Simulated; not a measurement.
BaAlGe under pressure: fit and missing row

BaAlGe, P-6m2, a = 4.382 Å, c = 5.174 Å. The structure is a Materials Project entry; whether it is the stable form wasn't checked. The program: PBE, PAW, 420 eV, Γ-centred 12×12×8 mesh on 3 atoms, Gaussian smearing 0.10 eV; no spin polarisation. Cell and atoms are relaxed at each pressure, and no other structure is tried, so the rows at high pressure may lie past a change of phase.

```
V (Å³/atom) P (GPa)
          ?    29.99
     23.027    14.99
     24.990     7.99
     26.984     3.00
     28.682     0.01
     31.314    -3.00
```

Problem. Take V0 = 28.682 Å³/atom, count pressures from its P0 = 0.01 GPa, fit the third-order Birch–Murnaghan form to the other rows, and predict the missing volume.

Solution. With the Eulerian strain f = ½[(V0/V)^(2/3) − 1] and y = (P − P0)/[3f(1 + 2f)^(5/2)], the form is the line y = B0 + 1.5 B0 (B0′ − 4) f. Rows (f, y): 0.07883, 43.9; 0.04811, 43.9; 0.02076, 43.4; -0.02843, 40.9. Means f = 0.02982, y = 43.025; Σ(Δf)² = 0.006212, ΣΔfΔy = 0.1793; the slope is their ratio. y = 42.16 + 28.86 f GPa, so B0 = 42.2 GPa and B0′ = 4 + 2 × (28.86)/(3 × 42.16) = 4.46. P = 29.99 GPa is met at f = 0.12499 (y = 45.77), so V = V0 (1 + 2f)^(−3/2) = 20.523 Å³/atom. The run gave 20.084 Å³/atom, so the fit is 0.439 Å³/atom too high, 3.9 % of the span of the series, against an rms of 0.032 Å³/atom on the fitted rows. The row lies outside the fitted range. The points of y bend away from a line: a fourth-order term fitted to them gives P = 30.59 GPa at this row's volume (the line 33.54, the run 29.99).

The mesh isn't the same in all rows (12×12×8, 12×12×10).

Cost: 6 of the runs behind this (inputs of 3 atoms) took 64 s to 1.9 min of wall time each (median 76 s), on one thread (processor not recorded). Of these: PBE cell relaxation, 67 s. The program was a development build.
